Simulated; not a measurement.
The system is Si.

```
CELL_PARAMETERS angstrom
0.00000 2.72185 2.72185
2.72185 0.00000 2.72185
2.72185 2.72185 0.00000
ATOMIC_POSITIONS crystal
Si 0.50309 0.50705 0.49216
Si 0.74730 0.74233 0.74595
```

The cell isn't the ideal one: atoms moved at random, drawn with an rms of 0.05 Å.

| Property | Result |
| --- | --- |
| Program | unnamed code |
| Task | relaxation of cell and atoms |
| Functional | r2SCAN |
| Dispersion | D3(BJ) |
| Potentials or basis | all-electron LAPW, non-relativistic |
| Basis error allowed | 0.0005 eV/atom |
| k mesh | 8 × 8 × 8 |
| Occupations | fermi-dirac, width 0.05 eV |
| Spin | no spin polarisation |

At the start: volume 20.16 Å³/atom.

**Question.** Where does the relaxation end?

**Answer.** Over 5 steps the energy falls by 14.7 meV/atom and the volume is 19.97 Å³/atom (-1.0 %); space group Fd-3m (No. 227, to 0.05 Å).

The path:
| step | energy change (eV) | largest force (eV/Å) | volume (Å³) |
| --- | --- | --- | --- |
| 1 | 0.0000 | 0.8957 | 40.33 |
| 2 | -0.0251 | 0.0758 | 39.99 |
| 3 | -0.0294 | 0.0084 | 39.93 |
| 4 | -0.0294 | 0.0001 | 39.94 |
| 5 | -0.0294 | 0.0001 | 39.94 |

Final structure:
```cif
data_structure
_symmetry_space_group_name_H-M 'P 1'
_symmetry_Int_Tables_number 1
_cell_length_a 3.8367
_cell_length_b 3.8367
_cell_length_c 3.8367
_cell_angle_alpha 60.000
_cell_angle_beta 60.000
_cell_angle_gamma 60.000
_cell_volume 39.94
loop_
_atom_site_label
_atom_site_type_symbol
_atom_site_fract_x
_atom_site_fract_y
_atom_site_fract_z
_atom_site_occupancy
Si1 Si 0.50019 0.49969 0.49405 1
Si2 Si 0.75019 0.74969 0.74405 1
```

Caveat: the dispersion damping was fitted for another functional or another form of the correction.

Run time: the r2SCAN+D3(BJ) cell relaxation behind this (2 atoms in its input) took 78 s (wall time) on one thread of Arm Neoverse V2, with a peak memory of 0.58 GiB. The command was `dft run input.yaml --threads 1 --pin off --max-ram 2560MiB --backend cpu --events-out ev --progress --plain --runs-dir out`. The host was shared, and the program was a development build.
